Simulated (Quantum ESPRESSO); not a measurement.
BaO:

```xyz
2
Lattice="0.0000 2.7500 2.7500 2.7500 0.0000 2.7500 2.7500 2.7500 0.0000" Properties=species:S:1:pos:R:3 pbc="T T T"
Ba    0.0000    0.0000    0.0000
O     2.7500    2.7500    2.7500
```

Base run:

```yaml
Program: Quantum ESPRESSO 7.5
Functional: PBE
Potentials_or_basis: PseudoDojo 0.4 FR PBE standard
Cutoff: 1143 eV
Density_cutoff: 4572 eV
k_mesh: 8 × 8 × 8
Occupations: fermi-dirac, width 0.05 eV
Spin: spin-orbit coupling, no magnetisation
```

Its results: band gap on the k mesh 1.89 eV, direct; pressure 3.8 GPa.

Problem. The run is repeated on the same cell with these changes: potentials or basis from PseudoDojo 0.4 FR PBE standard to PseudoDojo 0.4.1 SR PBE standard; spin from spin-orbit coupling, no magnetisation to no spin polarisation. What comes out?

Solution. Band gap on the k mesh 1.94 eV, direct; pressure 3.8 GPa.

Spin-orbit coupling splits the band edges, which narrows the gap.

Caveats: this release of the barium file is off (some runs); spin-orbit coupling is left out, which moves the levels of the heavy elements (some runs).

Wall times with 2 atoms in the input: PBE band structure, 63 s; PBE band structure with spin-orbit coupling, 4.7 min. They ran on one thread of Arm Neoverse V2. Each time covers all that its run computed. The hosts were shared with other jobs, which can slow a run.
